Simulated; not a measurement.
## GaAs: input, output and frames of a trajectory

These are results of DFT PBE, scalar-relativistic, plane waves, PAW, not measurements. Cutoff 420 eV, shifted (0.5, 0.5, 0.5 steps) 2×2×2 k-points, Fermi–Dirac smearing of 0.078 eV. The mesh is coarse. No spin polarisation.

24 atoms, starting at 1.02 times the perfect crystal's volume (space group Imm2); Langevin thermostat at 900 K (friction 0.02 fs⁻¹), fixed cell; 90 steps of 3 fs. The run is short and not equilibrated.

The calculation finished and met its thresholds.

Time: 20 min on 4 threads of Intel(R) Xeon(R) Processor @ 2.70GHz, on a shared host, peak memory 2.2 GiB.

Command:
```bash
dft run input.yaml --threads 4 --pin off --max-ram 9216MiB --backend cpu --events-out ev --progress --plain --runs-dir out
```

Input:
```yaml
crystal:
  lattice:
    - [-5.1941394124, -5.1916479394, -2.9196651539]
    - [-5.1941394124, 5.1916479394, -2.9196651539]
    - [0.0, 0.0, -8.7589954616]
  atoms:
    - { symbol: Ga, position: [0.2398988158, 0.744715888, 0.6321616297] }
    - { symbol: Ga, position: [0.2279279839, 0.2705244499, 0.5744554046] }
    - { symbol: Ga, position: [0.2505502477, 0.7723756906, 0.2623049075] }
    - { symbol: Ga, position: [0.7402318879, 0.743151385, 0.6267002886] }
    - { symbol: Ga, position: [0.2304454109, 0.2419503075, 0.2737439972] }
    - { symbol: Ga, position: [0.7407758738, 0.2386023421, 0.6234849356] }
    - { symbol: Ga, position: [0.2663632276, 0.7742894935, 0.9218277191] }
    - { symbol: Ga, position: [0.729362521, 0.7362990675, 0.2796389696] }
    - { symbol: Ga, position: [0.2533524923, 0.2887274168, 0.9115452936] }
    - { symbol: Ga, position: [0.7334748972, 0.2491719615, 0.2543517524] }
    - { symbol: Ga, position: [0.7519254355, 0.7661013929, 0.9248884548] }
    - { symbol: Ga, position: [0.7506877771, 0.227478549, 0.9378102785] }
    - { symbol: As, position: [0.0033763989, 0.4853594801, 0.6943618699] }
    - { symbol: As, position: [-0.0033202361, -0.0065904181, 0.7049634606] }
    - { symbol: As, position: [-0.008635622, 0.5013798885, 0.3552704934] }
    - { symbol: As, position: [0.4995012939, 0.5249854573, 0.6758267658] }
    - { symbol: As, position: [-0.0112801037, -0.0075472118, 0.3585997053] }
    - { symbol: As, position: [0.4630765462, 0.0378562387, 0.6665833724] }
    - { symbol: As, position: [-0.0213947949, 0.4976047636, 0.0351819293] }
    - { symbol: As, position: [0.4728794359, 0.5158567548, 0.3516575812] }
    - { symbol: As, position: [-0.0246902659, -0.0083430641, 0.0662633481] }
    - { symbol: As, position: [0.4657381381, -0.0005274037, 0.3638835103] }
    - { symbol: As, position: [0.4971420879, 0.4773396962, 0.0177273041] }
    - { symbol: As, position: [0.4876139943, 0.0145893195, 0.0005769469] }
basis:
  ecutwfc: 420
kpoints:
  mp_grid: { grid: [2, 2, 2], shift: [0.5, 0.5, 0.5] }
hamiltonian:
  xc: pbe
scf:
  occupations: { method: fermi_dirac, width: 0.0776 }
  lower_state_search: "off"
  convergence: { dr2_threshold: 1.0e-07 }
output:
  forces: true
  stress: true
md:
  timestep: 3.0
  n_steps: 90
  ensemble: nvt_langevin
  temperature: 900.0
  initial_velocities: maxwell_boltzmann
  seed: 31341
  friction: 0.02
```

Output (its end):
```
...
  E_band       = -3124.556108
  E_kinetic    = 2615.186458
  E_local      = -41403.835097  (includes V_loc(G=0)·N_el)
  E_nonlocal   = -2970.708379
  E_hartree    = 21191.647155
  E_xc         = -1784.318936
  E_vxc        = -1650.782846  (∫ρ·V_xc dr)
  E_paw        = -45856.746372  (= ΣΔE_a)
  E_vpaw       = -2097.705451  (= ΣTr[D̂ρ^β])
  E_aug_tail   = -0.001362  (compensation charges beyond the density's cutoff)
  E_ewald      = -35458.749426
  E_smearing   = -0.139426  (= −TS)
  E_closure    = -0.000000  (closes the sum)
  Σ components = -103667.665386   (vs F -103667.665386, Δ=0.00e0)
--- Forces (eV/Å), atoms counted from 1 ---
  atom   1  Ga     0.93026327    -0.34441465    -0.87800590
  atom   2  Ga    -0.51494748     0.18134197     0.05730774
  atom   3  Ga     0.35135167    -0.38492003     0.92793051
  atom   4  Ga     0.45643390    -0.35342938     0.32046313
  atom   5  Ga    -0.00012125     0.27643271    -0.16189621
  atom   6  Ga     0.83082266     0.36306152     0.08163505
  atom   7  Ga    -0.05315052    -0.46174710    -0.23642707
  atom   8  Ga     0.13711659     1.40976973     0.52481323
  atom   9  Ga    -1.69330261     0.33700157    -0.18033240
  atom  10  Ga    -0.71445651    -0.83590946    -0.04974112
  atom  11  Ga     0.43054557    -0.85326260    -0.30519918
  atom  12  Ga    -0.26514624     0.86899518     0.46699854
  atom  13  As    -0.06462103    -0.04170869     0.10955247
  atom  14  As    -0.76937783    -0.13675129    -0.38949443
  atom  15  As    -1.30592524    -1.17153745    -0.18461634
  atom  16  As     0.01502773     0.26310483    -0.10348987
  atom  17  As     0.30469113     0.37805401     0.22612750
  atom  18  As     0.03551238     0.30705997     0.40724973
  atom  19  As     0.42769321    -0.50875222     0.40490387
  atom  20  As     0.08017138     0.95269269    -1.05403112
  atom  21  As     1.10279294    -0.80867774    -0.15508605
  atom  22  As    -0.31590941    -0.08575480     0.68770044
  atom  23  As     0.22171663     0.03043289     0.17934103
  atom  24  As     0.37280262     0.61891722    -0.69571713
  max |Σ_I F_I| component: 1.64e-5 eV/Å
--- Stress (GPa, compression-positive) ---
        2.703921      -0.664111      -0.754916
       -0.664111      -0.837216       0.510519
       -0.754916       0.510519       7.105770
  P = ⅓ Tr σ = 2.9908 GPa (29.908 kbar)
--- MD trajectory: 90 steps, t = 0.0 → 270.0 fs ---
  final state: T = 952.2 K   F+E_penalty+E_count = -103667.66538611 eV   E_kin = 2.953867 eV
```

Frames along the run (Å, eV/Å; dE is the potential energy from the first frame):

```xyz
24
Lattice="-5.194 -5.192 -2.920 -5.194 5.192 -2.920 0.000 0.000 -8.759" Properties=species:S:1:pos:R:3:forces:R:3 pbc="T T T" time_fs=0.00 dE_eV=0.0000 T_K=862
Ga   -5.114    2.621   -8.412    0.260    0.269    0.332
Ga   -2.589    0.221   -6.487    0.146   -0.169   -0.157
Ga   -5.313    2.709   -5.284    0.291   -0.046    0.063
Ga   -7.705    0.015   -9.820   -0.428    0.001    0.018
Ga   -2.454    0.060   -3.777   -0.185    0.215    0.203
Ga   -5.087   -2.607   -8.321   -0.250    0.086    0.241
Ga   -5.405    2.637  -11.113    0.458    0.042   -0.517
Ga   -7.613    0.036   -6.729   -0.175    0.043   -0.087
Ga   -2.816    0.184   -9.567    0.315   -0.022   -0.138
Ga   -5.104   -2.514   -5.097    0.065    0.144   -0.275
Ga   -7.885    0.074  -12.533    0.461    0.051   -0.234
Ga   -5.081   -2.716  -11.070   -0.330    0.097   -0.017
As   -2.539    2.502   -7.509   -0.045    0.299   -0.183
As    0.051   -0.017   -6.146   -0.251    0.143    0.177
As   -2.559    2.648   -4.550    0.144    0.054   -0.084
As   -5.321    0.132   -8.911    0.339   -0.386    0.276
As    0.098    0.019   -3.086    0.091    0.157   -0.096
As   -2.602   -2.208   -7.301   -0.455   -0.448    0.039
As   -2.474    2.694   -1.699   -0.236   -0.020    0.030
As   -5.136    0.223   -5.967   -0.232   -0.321    0.231
As    0.172    0.085   -0.484   -0.090   -0.095    0.508
As   -2.416   -2.421   -4.546   -0.250   -0.342   -0.095
As   -5.062   -0.103   -3.000    0.042    0.347   -0.237
As   -2.609   -2.456   -1.471    0.314   -0.097    0.000
24
Lattice="-5.194 -5.192 -2.920 -5.194 5.192 -2.920 0.000 0.000 -8.759" Properties=species:S:1:pos:R:3:forces:R:3 pbc="T T T" time_fs=33.00 dE_eV=0.7925 T_K=948
Ga   -5.364    2.515   -8.559    0.449    0.923    0.320
Ga   -2.577    0.285   -6.402    0.202   -0.413   -0.414
Ga   -5.393    2.849   -5.328    0.716   -0.254   -0.339
Ga   -7.730   -0.030   -9.761    0.005   -0.066   -0.282
Ga   -2.548    0.047   -3.889    0.068    0.331    0.865
Ga   -5.127   -2.619   -8.277   -0.117    0.008    0.188
Ga   -5.180    2.520  -11.268   -0.123    0.648   -0.019
Ga   -7.708    0.023   -6.803    0.208    0.114   -0.048
Ga   -2.697    0.275   -9.539    0.491   -0.071   -0.172
Ga   -5.067   -2.449   -5.008   -0.138    0.142   -0.483
Ga   -7.869    0.070  -12.622    1.063    0.562   -0.039
Ga   -5.077   -2.640  -11.124   -0.509   -0.386    0.216
As   -2.556    2.425   -7.486    0.101    0.854   -0.504
As    0.217    0.013   -6.129   -1.091    0.048    0.445
As   -2.636    2.636   -4.572    0.523    0.290   -0.100
As   -5.202    0.081   -8.958    0.008   -0.641    0.406
As    0.251    0.182   -3.099   -0.774   -0.025   -0.081
As   -2.610   -2.071   -7.224    0.099   -0.805   -0.538
As   -2.500    2.877   -1.769   -0.089   -0.714   -0.038
As   -5.134    0.209   -5.959   -0.332   -0.138    0.233
As    0.073   -0.094   -0.471   -0.046    0.349    0.564
As   -2.417   -2.420   -4.426   -0.260   -0.612   -0.159
As   -5.013    0.005   -2.815   -0.241    0.099   -0.707
As   -2.569   -2.460   -1.608   -0.212   -0.243    0.685
24
Lattice="-5.194 -5.192 -2.920 -5.194 5.192 -2.920 0.000 0.000 -8.759" Properties=species:S:1:pos:R:3:forces:R:3 pbc="T T T" time_fs=66.00 dE_eV=0.9594 T_K=743
Ga   -5.594    2.579   -8.727    0.613    0.544    0.105
Ga   -2.531    0.347   -6.468    0.142   -0.453   -0.142
Ga   -5.317    2.835   -5.438    0.168   -0.248   -0.311
Ga   -7.676   -0.065   -9.812    0.088    0.143   -0.120
Ga   -2.560    0.135   -3.943    0.052   -0.305    0.924
Ga   -5.191   -2.663   -8.147    0.288    0.175   -0.014
Ga   -5.024    2.536  -11.436   -0.194    0.157    0.259
Ga   -7.638   -0.100   -6.817    0.057    0.519   -0.061
Ga   -2.530    0.360   -9.583    0.019   -0.146   -0.274
Ga   -5.025   -2.397   -4.952   -0.088   -0.003   -0.329
Ga   -7.766    0.197  -12.707    0.517    0.164    0.154
Ga   -5.188   -2.643  -11.063   -0.237   -0.320    0.236
As   -2.709    2.505   -7.458    0.337    0.795   -0.766
As    0.238    0.045   -6.113   -0.495    0.016    0.232
As   -2.589    2.659   -4.700    0.293    0.279   -0.005
As   -5.060    0.140   -8.934   -0.179   -0.477    0.179
As    0.286    0.219   -3.061   -0.547   -0.024   -0.313
As   -2.552   -1.975   -7.176   -0.277   -1.085   -0.963
As   -2.577    2.906   -1.829    0.253   -0.489    0.334
As   -5.174    0.131   -5.895    0.152   -0.020    0.065
As    0.067   -0.248   -0.512   -0.016    0.995    0.662
As   -2.371   -2.513   -4.262   -0.624   -0.168    0.021
As   -5.080    0.047   -2.862   -0.238    0.004   -0.370
As   -2.599   -2.450   -1.599   -0.085   -0.054    0.495
24
Lattice="-5.194 -5.192 -2.920 -5.194 5.192 -2.920 0.000 0.000 -8.759" Properties=species:S:1:pos:R:3:forces:R:3 pbc="T T T" time_fs=102.00 dE_eV=1.3899 T_K=695
Ga   -5.544    2.594   -8.760    0.491    0.475    0.075
Ga   -2.466    0.362   -6.517    0.011   -0.668   -0.015
Ga   -5.245    2.812   -5.611   -0.079   -0.317   -0.362
Ga   -7.801   -0.056   -9.776    0.221    0.396   -0.201
Ga   -2.663    0.139   -3.941    0.072   -0.071    0.706
Ga   -5.193   -2.647   -7.964    0.631    0.045   -0.009
Ga   -5.042    2.615  -11.647    0.093   -1.327    0.731
Ga   -7.516   -0.244   -6.868   -0.131    1.802    0.530
Ga   -2.484    0.401   -9.665   -0.057   -0.060   -0.305
Ga   -4.865   -2.414   -4.911   -0.556   -0.210   -0.051
Ga   -7.701    0.383  -12.815    0.018   -1.298    0.304
Ga   -5.249   -2.639  -10.807    0.083   -0.023   -0.169
As   -2.825    2.549   -7.475    0.247    0.713   -0.946
As    0.159    0.098   -6.240    0.094    0.027    0.274
As   -2.571    2.796   -4.844   -0.082   -1.410   -0.001
As   -4.987    0.164   -8.868   -0.229   -0.590   -0.170
As    0.151    0.245   -3.051   -0.298    0.175   -0.248
As   -2.451   -2.022   -7.275   -0.568   -0.843   -0.714
As   -2.471    2.930   -1.895   -0.163   -0.228    0.443
As   -5.149   -0.009   -5.886    0.283    0.484   -0.134
As    0.102   -0.281   -0.411    0.015    2.304    0.132
As   -2.383   -2.469   -4.279   -0.151   -0.367    0.231
As   -5.302    0.094   -2.939    0.364   -0.003    0.062
As   -2.474   -2.458   -1.498   -0.310    0.994   -0.164
24
Lattice="-5.194 -5.192 -2.920 -5.194 5.192 -2.920 0.000 0.000 -8.759" Properties=species:S:1:pos:R:3:forces:R:3 pbc="T T T" time_fs=135.00 dE_eV=1.0276 T_K=863
Ga   -5.530    2.597   -8.925    0.620    0.678    0.171
Ga   -2.452    0.324   -6.597    0.128   -0.928   -0.015
Ga   -5.199    2.805   -5.732   -0.106   -0.307   -0.310
Ga   -7.832   -0.012   -9.745    0.272    0.245   -0.187
Ga   -2.750    0.191   -3.818    0.180   -0.238    0.135
Ga   -5.059   -2.628   -7.934    0.003    0.000    0.224
Ga   -5.216    2.654  -11.796    0.418   -0.225    0.499
Ga   -7.364   -0.256   -6.863   -0.244    1.037    0.386
Ga   -2.526    0.401   -9.850    0.107    0.069    0.002
Ga   -4.790   -2.415   -4.929   -0.937   -0.062    0.125
Ga   -7.706    0.412  -12.697   -0.179   -0.805   -0.038
Ga   -5.218   -2.648  -10.629    0.028   -0.011   -0.629
As   -2.790    2.536   -7.580    0.361    0.743   -0.501
As    0.162    0.172   -6.183   -0.039   -0.280    0.325
As   -2.493    2.714   -4.902   -0.012   -0.545    0.228
As   -5.010    0.182   -8.885   -0.081   -0.674   -0.168
As    0.215    0.224   -2.906   -0.416    0.187   -0.643
As   -2.473   -2.216   -7.377   -0.432   -0.065   -0.408
As   -2.523    3.066   -1.825   -0.014   -0.267    0.118
As   -4.981   -0.014   -5.898   -0.150    0.353    0.017
As    0.151   -0.064   -0.418    0.054    1.000    0.521
As   -2.337   -2.600   -4.403    0.232    0.003    0.606
As   -5.366    0.108   -2.858    0.643   -0.208   -0.052
As   -2.409   -2.355   -1.408   -0.436    0.300   -0.408
24
Lattice="-5.194 -5.192 -2.920 -5.194 5.192 -2.920 0.000 0.000 -8.759" Properties=species:S:1:pos:R:3:forces:R:3 pbc="T T T" time_fs=168.00 dE_eV=1.3921 T_K=743
Ga   -5.543    2.574   -9.068    0.187    0.444    0.034
Ga   -2.513    0.222   -6.626    0.428   -0.440   -0.240
Ga   -5.104    2.952   -5.965   -0.310   -0.891    0.116
Ga   -7.776   -0.095   -9.755    0.516    0.353   -0.026
Ga   -2.835    0.296   -3.725    0.187   -0.267   -0.430
Ga   -4.944   -2.523   -7.888   -2.000   -0.315   -0.033
Ga   -5.285    2.815  -11.852    0.427   -0.190    0.194
Ga   -7.260   -0.204   -6.815   -0.497    0.419    0.089
Ga   -2.515    0.446   -9.954    0.467   -0.004    0.535
Ga   -4.804   -2.525   -4.945   -0.557    0.345    0.338
Ga   -7.680    0.351  -12.596    0.020    0.065   -0.195
Ga   -5.305   -2.594  -10.482    0.363   -0.236   -0.757
As   -2.725    2.583   -7.666    0.157   -0.054   -0.176
As    0.229    0.113   -6.010   -0.655    0.070   -0.051
As   -2.426    2.632   -4.920    0.245    0.213    0.490
As   -5.007    0.089   -8.952   -0.268   -0.007    0.118
As    0.327    0.240   -2.986   -0.685    0.383   -0.366
As   -2.661   -2.323   -7.535    1.990    0.242    0.241
As   -2.747    3.118   -1.735    0.196   -0.557   -0.207
As   -4.923   -0.066   -5.821   -0.264    0.170    0.271
As    0.218    0.213   -0.451   -0.191    0.363    0.561
As   -2.286   -2.715   -4.426    0.341    0.169    0.449
As   -5.309    0.021   -2.760    0.194    0.115   -0.626
As   -2.466   -2.298   -1.424   -0.291   -0.388   -0.329
24
Lattice="-5.194 -5.192 -2.920 -5.194 5.192 -2.920 0.000 0.000 -8.759" Properties=species:S:1:pos:R:3:forces:R:3 pbc="T T T" time_fs=204.00 dE_eV=1.4745 T_K=712
Ga   -5.515    2.594   -9.091    0.265    0.255   -0.322
Ga   -2.472    0.090   -6.706    0.141   -0.185   -0.015
Ga   -5.142    2.952   -6.223    0.237   -0.179    0.611
Ga   -7.702   -0.022   -9.831   -0.287    0.272    0.411
Ga   -2.775    0.339   -3.647    0.177   -0.651   -0.398
Ga   -5.044   -2.493   -7.824   -0.927   -0.079    0.030
Ga   -5.271    2.922  -11.894   -0.013   -0.380   -0.065
Ga   -7.250   -0.303   -6.768   -0.820    0.501   -0.307
Ga   -2.485    0.596   -9.883    0.612   -0.358    0.581
Ga   -4.731   -2.499   -4.791   -0.387    0.547    0.145
Ga   -7.617    0.281  -12.592   -0.215    0.247   -0.288
Ga   -5.299   -2.611  -10.597    0.523   -0.367   -0.404
As   -2.677    2.519   -7.651   -0.032   -0.007    0.132
As    0.232    0.143   -5.835   -0.423   -0.042   -0.538
As   -2.379    2.511   -4.906   -0.283    0.678    0.006
As   -5.049    0.023   -9.074   -0.153    0.304    1.329
As    0.218    0.433   -3.067   -0.134   -0.591   -0.256
As   -2.660   -2.323   -7.693    1.450    0.006    0.155
As   -2.901    3.081   -1.850    0.144   -0.189    0.074
As   -4.987   -0.090   -5.820    0.406   -0.036    0.309
As    0.246    0.269   -0.449   -0.239    0.443    0.307
As   -2.217   -2.608   -4.480   -0.265    0.036    0.320
As   -5.266    0.011   -2.688    0.161    0.119   -1.924
As   -2.580   -2.345   -1.582    0.062   -0.344    0.108
24
Lattice="-5.194 -5.192 -2.920 -5.194 5.192 -2.920 0.000 0.000 -8.759" Properties=species:S:1:pos:R:3:forces:R:3 pbc="T T T" time_fs=237.00 dE_eV=1.6196 T_K=801
Ga   -5.473    2.589   -8.923    1.000   -0.083   -1.302
Ga   -2.379    0.065   -6.728   -0.266   -0.181    0.184
Ga   -5.128    2.961   -6.333    0.600   -0.251    1.216
Ga   -7.784    0.123   -9.856    0.128    0.059    0.451
Ga   -2.670    0.141   -3.692   -0.070   -0.365    0.140
Ga   -5.190   -2.557   -7.820    0.776    0.695    0.199
Ga   -5.279    3.035  -11.852    0.040   -0.642   -0.046
Ga   -7.350   -0.331   -6.907   -0.297    0.694   -0.163
Ga   -2.349    0.630   -9.747   -1.036    0.117   -0.277
Ga   -4.655   -2.375   -4.698   -0.641   -0.063   -0.258
Ga   -7.630    0.291  -12.575   -0.339   -0.219   -0.413
Ga   -5.180   -2.690  -10.708    0.072    0.232    0.137
As   -2.582    2.511   -7.579   -0.048    0.129    0.195
As    0.196    0.222   -5.716   -0.134   -0.599   -1.328
As   -2.393    2.471   -4.814   -1.344    0.190   -0.218
As   -5.098   -0.016   -9.071    0.051    0.271    0.698
As    0.116    0.394   -3.181    0.069    0.000    0.386
As   -2.579   -2.342   -7.742    0.268    0.000    0.383
As   -2.977    3.152   -1.930    0.090   -0.439    0.354
As   -5.126   -0.143   -5.733    0.441    0.340   -0.375
As    0.039    0.398   -0.501    0.767   -0.098    0.397
As   -2.203   -2.507   -4.566   -1.034    0.109    0.783
As   -5.345    0.026   -2.783    0.827    0.076   -0.934
As   -2.611   -2.449   -1.549    0.083    0.028   -0.211
24
Lattice="-5.194 -5.192 -2.920 -5.194 5.192 -2.920 0.000 0.000 -8.759" Properties=species:S:1:pos:R:3:forces:R:3 pbc="T T T" time_fs=270.00 dE_eV=1.7243 T_K=952
Ga   -5.410    2.676   -8.844    0.930   -0.344   -0.878
Ga   -2.274    0.019   -6.651   -0.515    0.181    0.057
Ga   -5.032    2.902   -6.230    0.351   -0.385    0.928
Ga   -7.827    0.257   -9.831    0.456   -0.353    0.320
Ga   -2.642   -0.073   -3.603    0.000    0.276   -0.162
Ga   -5.216   -2.502   -7.776    0.831    0.363    0.082
Ga   -5.228    3.012  -11.751   -0.053   -0.462   -0.236
Ga   -7.461   -0.343   -7.146    0.137    1.410    0.525
Ga   -2.269    0.548   -9.750   -1.693    0.337   -0.180
Ga   -4.643   -2.256   -4.697   -0.714   -0.836   -0.050
Ga   -7.739    0.304  -12.576    0.431   -0.853   -0.305
Ga   -5.088   -2.716  -10.674   -0.265    0.869    0.467
As   -2.478    2.557   -7.539   -0.065   -0.042    0.110
As    0.288    0.131   -5.778   -0.769   -0.137   -0.389
As   -2.441    2.540   -4.839   -1.306   -1.172   -0.185
As   -4.970    0.064   -8.983    0.015    0.263   -0.103
As    0.005    0.313   -3.202    0.305    0.378    0.226
As   -2.529   -2.417   -7.654    0.036    0.307    0.407
As   -2.924    3.208   -1.982    0.428   -0.509    0.405
As   -5.199   -0.149   -5.701    0.080    0.953   -1.054
As    0.041    0.498   -0.429    1.103   -0.809   -0.155
As   -2.234   -2.523   -4.530   -0.316   -0.086    0.688
As   -5.266    0.011   -2.989    0.222    0.030    0.179
As   -2.601   -2.509   -1.408    0.373    0.619   -0.696
```